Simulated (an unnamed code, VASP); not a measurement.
# CsSrF3 (Pm-3m) in two plane-wave programs, part 2 of 2

Wanted: the spread between two codes on one cell, functional and k mesh. The cell is taken from a series of runs on this material, whose earlier steps may have relaxed, scaled, displaced or heated it; both programs get it as it stands.

VASP 6.6.1 and the unnamed code.

So far: The starting structure; VASP: relaxation of cell and atoms, r2SCAN.

## (3) the unnamed code: relaxation of cell and atoms, r2SCAN

Level of this step: the unnamed code beside VASP: Kohn-Sham DFT, plane waves, r2SCAN (unnamed code).

The unnamed code runs on its default PAW (the set named soft_2) files.

The same cell, functional and mesh now go to the unnamed code.

input.yaml

```yaml
crystal:
  lattice:
    - [4.763247, 0.0, 0.0]
    - [0.0, 4.763247, 0.0]
    - [0.0, 0.0, 4.763247]
  atoms:
    - { symbol: Cs, position: [0.0, 0.0, 0.0] }
    - { symbol: Sr, position: [0.5, 0.5, 0.5] }
    - { symbol: F, position: [0.0, 0.5, 0.5] }
    - { symbol: F, position: [0.5, 0.0, 0.5] }
    - { symbol: F, position: [0.5, 0.5, 0.0] }
basis:
  ecutwfc: 500
  xc_grid: 2
hamiltonian:
  xc: r2scan
kpoints:
  mp_grid: { grid: [6, 6, 6] }
scf:
  occupations: { method: fixed }
  max_iter: 100
relax:
  f_tol: 0.005
  max_steps: 60
  cell: {}
output:
  forces: true
  stress: true
checkpoint:
  write: "../cell.run"
  compress: false
  write_wavefunctions: false
  write_every: 100000
```

Started as:

```bash
$ dft run input.yaml --threads 4 --pin off --max-ram 6594MiB --backend cpu --events-out ev --progress --plain --runs-dir out
```

Numbers of over 12 decimals in the logs are rounded to 6 here.

The program printed:

```text
Engine: dft, aarch64-unknown-linux-gnu
Pseudopotentials: kind: paw
Pseudopotential: Cs, paw, valence charge 9, recommended cutoff 500 eV (meta_gga), Cs.paw
Pseudopotential: Sr, paw, valence charge 10, recommended cutoff 500 eV (meta_gga), Sr.paw
Pseudopotential: F, paw, valence charge 7, recommended cutoff 500 eV (meta_gga), F.paw
Functional definition: r2SCAN
  parameter k0 = 0.174
  parameter k1 = 0.065
  parameter a1 = 4.9479
  exchange = r2scan_x(k0 = k0, k1 = k1, a1 = a1)
  correlation = r2scan_c
Crystal: 5 atoms, lattice volume = 108.071 Å³
Basis set: ecut = 500 eV, 2777 PW (Γ), exchange–correlation on 72×72×72 points (8 copies of the dense FFT grid, shifted against one another)
Bands: 25, of which v1, the nominal top of the filled ones, is band 20 counted from 1 (19 counted from 0)
Symmetry: 48 space group operations
Space group: Pm-3m (ITA 221), of the structure as read, at distance tolerance 4.8e-5 Å
k-points: 20 of 216
Non-local potential: Cs, projectors of the file, l = 0: 3, l = 1: 2, l = 2: 2, l = 3: 2
Non-local potential: Sr, projectors of the file, l = 0: 3, l = 1: 2, l = 2: 2
Non-local potential: F, projectors of the file, l = 0: 2, l = 1: 2, l = 2: 1
PAW form: soft (Blöchl's): semilocal exchange-correlation on the pseudo side does not see the compensation charge
PAW frozen core: Cs, regenerated for the run's functional (the file was generated under x = pbe(κ = 0.804, μ = 0.219515), c = pbe(β = 0.066725))
PAW frozen core: Sr, regenerated for the run's functional (the file was generated under x = pbe(κ = 0.804, μ = 0.219515), c = pbe(β = 0.066725))
PAW frozen core: F, regenerated for the run's functional (the file was generated under x = pbe(κ = 0.804, μ = 0.219515), c = pbe(β = 0.066725))
PAW one-centre angular grid: Cs, 302 points (default); XC on 160 Gauss nodes
PAW one-centre angular grid: Sr, 302 points (default); XC on 160 Gauss nodes
PAW one-centre angular grid: F, 302 points (default); XC on 160 Gauss nodes
Initial density: superposition of atomic densities (neutral atoms: chi_scale 0, normalization atom), corrected by the library's trained network
Initial wavefunctions: pseudopotential atomic-orbital guess
Functional: x = r2scan, c = r2scan; τ floored in thin density (d = 2e-4 eV/Å³)
SCF iter   1: F=—  HF=-11679.830212 eV  |F-HF|=—  |Δ(HF+E_count)|=         —  Δρ=7.50e-3  dr2=6.46e-2  dr2_τ=9.65e-2  ethr=1.77e-3  ⟨swp⟩=5.2  Hψ=2416  notcnv=0  defer=45
preconditioner: auto → Resta (q_TF=auto, 2.312 Å⁻¹)  ε∞=2.7  [insulator: Δε(μ)=7.487 eV  Ē_g=16.894 eV  n_scr=26 (ndim 8)  ℏωp=22.0 eV  f_vac=0.052  ε∞_Penn≈2.7]
SCF iter   2: F=—  HF=-11679.958419 eV  |F-HF|=—  |Δ(HF+E_count)|=   1.28e-1  Δρ=3.53e-3  dr2=6.34e-3  dr2_τ=1.55e-3  ethr=1.62e-4  ⟨swp⟩=3.0  Hψ=1150  notcnv=0  defer=53
SCF iter   3: F=—  HF=-11679.957053 eV  |F-HF|=—  |Δ(HF+E_count)|=   1.37e-3  Δρ=1.39e-3  dr2=1.60e-3  dr2_τ=1.91e-4  ethr=1.58e-5  ⟨swp⟩=2.6  Hψ=790  notcnv=0  defer=33
automatic band count: iteration 3 solves 24 bands in place of 25: the levels show a gap, and the empty bands left out lie too high to hold charge; the band table lists the bands solved (type scf.n_extra_bands for more)
SCF iter   4: F=—  HF=-11679.956517 eV  |F-HF|=—  |Δ(HF+E_count)|=   5.36e-4  Δρ=2.88e-4  dr2=5.30e-5  dr2_τ=6.92e-6  ethr=3.99e-6  ⟨swp⟩=3.0  Hψ=849  notcnv=0  defer=34
SCF iter   5: F=—  HF=-11679.956541 eV  |F-HF|=—  |Δ(HF+E_count)|=   2.44e-5  Δρ=4.70e-5  dr2=2.72e-6  dr2_τ=1.84e-7  ethr=1.33e-7  ⟨swp⟩=2.0  Hψ=858  notcnv=0  defer=33
SCF iter   6: F=-11679.956542 eV  HF=-11679.956542 eV  |F-HF|=4.53e-8  |Δ(HF+E_count)|=   6.30e-7  Δρ=8.25e-6  dr2=7.75e-8  dr2_τ=7.99e-9  ethr=2.50e-10  ⟨swp⟩=4.0  Hψ=2566  notcnv=0
SCF 1 converged in 6 iterations: F = -11679.956542 eV  dr2 = 7.75e-8
  greatest PAW one-centre occupation: 0.989 electrons in one spin orbital (limit 2), on the Sr atom at site 1 (counted from 0), in its partial waves of l = 0
relax step   1: F+E_penalty+E_count = -11679.95654216 eV  Δ(F+E_penalty+E_count) = +0.000e0 eV  max|allowed force component| = 3.522e-29 eV/Å  Δτ_max = 0.0000 Å  P = +0.019 GPa  Ω = 108.071 Å³  (6 SCF iters, dr2 threshold 1.00e-7 eV, accepted)
Initial density: handed on by an earlier stage of this run
Initial wavefunctions: pseudopotential atomic-orbital guess (no wavefunctions were taken with the density)
iter 1 solved again at ethr=5.10e-8 eV; its pass at ethr=3.10e-3 eV (dr2=2.04e-5 eV) is discarded
SCF iter   1: F=—  HF=-11679.956539 eV  |F-HF|=—  |Δ(HF+E_count)|=         —  Δρ=8.16e-6  dr2=7.58e-8  dr2_τ=8.59e-9  ethr=5.10e-8  ⟨swp⟩=4.0  Hψ=4095  notcnv=0  defer=54
preconditioner: auto → Resta (q_TF=auto, 2.312 Å⁻¹)  ε∞=2.7  [insulator: Δε(μ)=7.176 eV  Ē_g=16.677 eV  n_scr=26 (ndim 8)  ℏωp=22.0 eV  f_vac=0.053  ε∞_Penn≈2.7]
SCF iter   2: F=—  HF=-11679.956542 eV  |F-HF|=—  |Δ(HF+E_count)|=   3.13e-6  Δρ=4.32e-6  dr2=1.52e-8  dr2_τ=2.00e-9  ethr=1.89e-10  ⟨swp⟩=2.4  Hψ=894  notcnv=0  defer=50
SCF iter   3: F=—  HF=-11679.956542 eV  |F-HF|=—  |Δ(HF+E_count)|=   9.62e-9  Δρ=1.48e-6  dr2=2.61e-9  dr2_τ=2.80e-10  ethr=3.81e-11  ⟨swp⟩=2.8  Hψ=894  notcnv=0  defer=50
SCF iter   4: F=—  HF=-11679.956542 eV  |F-HF|=—  |Δ(HF+E_count)|=   1.59e-9  Δρ=3.49e-7  dr2=1.12e-10  dr2_τ=8.04e-12  ethr=6.53e-12  ⟨swp⟩=2.0  Hψ=789  notcnv=0  defer=50
SCF iter   5: F=-11679.956542 eV  HF=-11679.956542 eV  |F-HF|=1.46e-11  |Δ(HF+E_count)|=  4.37e-11  Δρ=1.73e-7  dr2=1.81e-11  dr2_τ=2.54e-12  ethr=1.00e-12  ⟨swp⟩=5.0  Hψ=2117  notcnv=0
SCF 2 converged in 5 iterations: F = -11679.956542 eV  dr2 = 1.81e-11
relax step   2: F+E_penalty+E_count = -11679.95654218 eV  Δ(F+E_penalty+E_count) = -2.802e-8 eV  max|allowed force component| = 3.423e-29 eV/Å  Δτ_max = 0.0000 Å  P = +0.019 GPa  Ω = 108.071 Å³  stress off target by 1.94e-2 GPa  SCF on the basis re-selected at this cell (its energy is not comparable with the rows above)  (5 SCF iters)
basis re-selected at this cell: Δ(F+E_penalty+E_count) = -2.802e-8 eV, ΔP = -0.000 GPa vs the last step (what re-selecting the basis moved, of the pressure what is left beyond the Pulay correction that the steps carried, after the strain that the cell walked since its last selection, with what the two solves' SCF thresholds leave and, on support functions, any second-order correction that the steps lacked; it is no m [...]
SCF converged after 5 iterations
Free energy (F): -11679.956542 eV
Harris-Foulkes:  -11679.956542 eV  (|F-HF|=1.46e-11)
Internal energy: -11679.956542 eV  (E = F + TS)
E sigma→0 (E₀):  -11679.956542 eV
Fermi energy:    1.633929 eV
--- Per-component energies (eV) ---
  E_band       = -262.990364
  E_kinetic    = 1016.328202
  E_local      = -2933.271845  (includes V_loc(G=0)·N_el)
  E_nonlocal   = 449.283183
  E_hartree    = 1050.507373
  E_xc         = -567.586115
  E_vxc        = -670.182297  (∫ρ·V_xc dr)
  E_paw        = -8417.555086  (= ΣΔE_a)
  E_vpaw       = -268.938464  (= ΣTr[D̂ρ^β])
  E_aug_tail   = 0.002903  (compensation charges beyond the density's cutoff)
  E_vtau       = 42.773030  (kinetic-family band-sum trace: ∫τ·v_τ [+ j·A + Jᵃ·Aᵃ] dr)
  E_ewald      = -2277.474825
  E_core_change = -0.190332  (= ΣΔE_core)
  E_smearing   = -0.000000  (= −TS)
  E_closure    = 0.000000  (closes the sum)
  Σ components = -11679.956542   (vs F -11679.956542, Δ=0.00e0)
--- Forces (eV/Å), atoms counted from 1 ---
  atom   1  Cs     0.00000000     0.00000000    -0.00000000
  atom   2  Sr     0.00000000    -0.00000000    -0.00000000
  atom   3  F      0.00000000     0.00000000     0.00000000
  atom   4  F     -0.00000000    -0.00000000     0.00000000
  atom   5  F     -0.00000000    -0.00000000     0.00000000
  max |Σ_I F_I| component: 3.13e-29 eV/Å
--- Stress (GPa, compression-positive) ---
        0.019404       0.000000       0.000000
        0.000000       0.019404       0.000000
        0.000000       0.000000       0.019404
  P = ⅓ Tr σ = 0.0194 GPa (0.194 kbar)
--- Relaxed structure (1 steps of the walk, 1 accepted, 1 SCFs on fresh bases) ---
  F+E_penalty+E_count = -11679.95654218 eV   max|allowed force component| = 3.423e-29 eV/Å   (the final SCF, on the basis selected at the relaxed cell)
  cell:  # Å, volume = 108.0710 Å³
    - [4.763247, 0.0, 0.0]
    - [0.0, 4.763247, 0.0]
    - [0.0, 0.0, 4.763247]
  atoms:
    - { symbol: Cs, position: [0.0, 0.0, 0.0] }
    - { symbol: Sr, position: [0.5, 0.5, 0.5] }
    - { symbol: F, position: [0.0, 0.5, 0.5] }
    - { symbol: F, position: [0.5, 0.0, 0.5] }
    - { symbol: F, position: [0.5, 0.5, 0.0] }
```

It took 3.8 s on 4 threads of Arm Neoverse V2, shared host.

In the SCF lines HF is the Harris–Foulkes energy and dr2 the Hartree energy of the density residual, in eV; the loop may stop once dr2 is under the threshold and the program's other checks hold. Hψ counts applications of the Hamiltonian.

## (4) Comparison

Known differences besides the potentials themselves: VASP keeps PBE cores, the unnamed code makes them for the functional; fixed occupations in the unnamed code, narrow Gaussian smearing in VASP; the cutoff is 500 eV in the unnamed code and 600 eV in VASP; the unnamed code adds a Pulay correction to the stress that steers its cell, VASP none. Total energies have different zeros and are not compared.

Both answers:

```
                                         quantity  unnamed   VASP  difference
                                      volume (Å³)  108.07  108.31     -0.22 %
edge a after relaxation, in the typed setting (Å)   4.763   4.767     -0.08 %
```

## (5) Summary of results

```json
{
  "difference in volume (relaxation of cell and atoms, r2SCAN)": "-0.22 %"
}
```

**Reading.** The difference in volume is -0.22 % (relaxation of cell and atoms, r2SCAN), within the 1.2 % picked in this series as the mark of a large difference, as far as the stopping tolerances let one tell. Such differences can come from data sets, numerical settings and the points named under the comparisons, not from the functional's error against experiment.

[Lines on the potential files, build, host, timing and source positions are cut from VASP's logs without a mark.]

[Logs are printed without paths, hosts, clocks, repeated set-up lines and the standing remarks that a program may print on its own settings, such as how far it seeks lower states.]

[Hosts, paths, dates, database ids (printed as entryN), source tags and the programs' standing remarks are cut or masked in the printed files.]

[VASP runs that did not converge can be left out without a line of their own.]
